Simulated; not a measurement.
A plane-wave DFT run (scalar-relativistic PAW potentials unless the input names others): input and command.

```yaml
crystal:
  lattice:
    - [3.9763332122, 0.0, 0.0]
    - [0.0, 3.9763332122, 0.0]
    - [0.0, 0.0, 3.9763332122]
  atoms:
    - { symbol: Ti, position: [0.5, 0.5, 0.5] }
    - { symbol: Pb, position: [0.0, 0.0, 0.0] }
    - { symbol: O, position: [0.5, 0.0, 0.5] }
    - { symbol: O, position: [0.5, 0.5, 0.0] }
    - { symbol: O, position: [0.0, 0.5, 0.5] }
basis:
  ecutwfc: 420
kpoints:
  mp_grid: { grid: [8, 8, 8] }
hamiltonian:
  xc: pbe
  hubbard: { sites: [{ species: Ti, l: d, u_eff: 4.0 }] }
scf:
  occupations: { method: fermi_dirac, width: 2.0 }
  max_iter: 80
output:
  forces: true
  eigenvalues: true
  stress: true
```

```bash
dft run input.yaml --threads 2 --pin off --max-ram 5120MiB --backend cpu --events-out ev --progress --plain --runs-dir out
```

Abridged log:
```
Basis set: ecut = 420 eV, 1237 PW (Γ), exchange–correlation on 54×54×54 points (8 copies of the dense FFT grid, shifted against one another)
Bands: 57, of which v1, the nominal top of the filled ones, is band 22 counted from 1 (21 counted from 0)
Symmetry: 48 space group operations
k-points: 35 of 512
SCF iter   1: F=—  HF=-16121.331317 eV  |F-HF|=—  |Δ(HF+E_count)|=         —  Δρ=1.15e-1  dr2=1.30e1  ethr=3.10e-3  ⟨swp⟩=8.9  Hψ=10852  notcnv=0
SCF iter   2: F=—  HF=-16119.733168 eV  |F-HF|=—  |Δ(HF+E_count)|=    1.60e0  Δρ=5.70e-2  dr2=1.90e0  ethr=3.10e-3  ⟨swp⟩=2.0  Hψ=4279  notcnv=0
SCF iter   3: F=—  HF=-16119.431497 eV  |F-HF|=—  |Δ(HF+E_count)|=   3.02e-1  Δρ=1.91e-2  dr2=3.53e-1  ethr=3.10e-3  ⟨swp⟩=1.1  Hψ=2164  notcnv=0
SCF iter   4: F=—  HF=-16119.381803 eV  |F-HF|=—  |Δ(HF+E_count)|=   4.97e-2  Δρ=6.95e-3  dr2=5.48e-2  ethr=8.01e-4  ⟨swp⟩=1.0  Hψ=2274  notcnv=0
SCF iter   5: F=—  HF=-16119.377644 eV  |F-HF|=—  |Δ(HF+E_count)|=   4.16e-3  Δρ=2.23e-3  dr2=2.47e-3  ethr=1.25e-4  ⟨swp⟩=1.3  Hψ=2061  notcnv=0
SCF iter   6: F=—  HF=-16119.378512 eV  |F-HF|=—  |Δ(HF+E_count)|=   8.68e-4  Δρ=4.63e-4  dr2=1.59e-4  ethr=5.62e-6  ⟨swp⟩=2.8  Hψ=3487  notcnv=0
SCF iter   7: F=—  HF=-16119.378632 eV  |F-HF|=—  |Δ(HF+E_count)|=   1.20e-4  Δρ=2.79e-4  dr2=6.07e-5  ethr=3.62e-7  ⟨swp⟩=2.0  Hψ=2931  notcnv=0
SCF iter   8: F=—  HF=-16119.378628 eV  |F-HF|=—  |Δ(HF+E_count)|=   4.80e-6  Δρ=8.16e-5  dr2=5.08e-6  ethr=1.38e-7  ⟨swp⟩=1.3  Hψ=2152  notcnv=0
SCF iter   9: F=—  HF=-16119.378627 eV  |F-HF|=—  |Δ(HF+E_count)|=   4.60e-7  Δρ=2.77e-5  dr2=6.07e-7  ethr=1.15e-8  ⟨swp⟩=1.8  Hψ=2237  notcnv=0
SCF iter  10: F=-16119.378627 eV  HF=-16119.378627 eV  |F-HF|=2.82e-9  |Δ(HF+E_count)|=   9.05e-8  Δρ=2.20e-6  dr2=3.48e-9  ethr=2.27e-10  ⟨swp⟩=8.8  Hψ=8281  notcnv=0
SCF 1 converged in 10 iterations: F = -16119.378627 eV  dr2 = 3.48e-9
SCF converged after 10 iterations
Free energy (F): -16119.378627 eV
Harris-Foulkes:  -16119.378627 eV  (|F-HF|=2.82e-9)
Internal energy: -16094.960479 eV  (E = F + TS)
E sigma→0 (E₀):  -16107.169553 eV
Entropy (-TS):   -24.418148 eV (-4883.630 meV/atom)
Fermi energy:    11.909290 eV
--- Forces (eV/Å), atoms counted from 1 ---
  atom   1  Ti     0.00000000     0.00000000     0.00000000
  atom   2  Pb     0.00000000     0.00000000     0.00000000
  atom   3  O      0.00000000     0.00000000     0.00000000
  atom   4  O      0.00000000     0.00000000     0.00000000
  atom   5  O      0.00000000     0.00000000     0.00000000
--- Stress (GPa, compression-positive) ---
       33.752524       0.000000       0.000000
        0.000000      33.752524       0.000000
        0.000000       0.000000      33.752524
  P = ⅓ Tr σ = 33.7525 GPa (337.525 kbar)
Occupation matrices written to <dir>
```

Find the fault.

The fault is a smearing of electronvolts (scf.occupations: {"method": "gaussian", "width": 0.02} → {"method": "fermi_dirac", "width": 2.0}, the first being the value of the sound run). Setting it back cures it. The run converged all the same, with an energy at zero smearing 359 meV/atom above the reference's, pressure 33.75 GPa, largest force 0.000 eV/Å, gap on the mesh 3.21 eV, so convergence alone doesn't show that an input is right. A reference run on usual settings, whose relaxation ended at this geometry, converged, and the end of its own relaxation has pressure 0.01 GPa, largest force 0.000 eV/Å, gap on the mesh 2.16 eV.

Time: 1.8 s on 2 threads of AMD EPYC 9R45 96-Core Processor (Zen 5) (shared host), peak memory 0.51 GiB.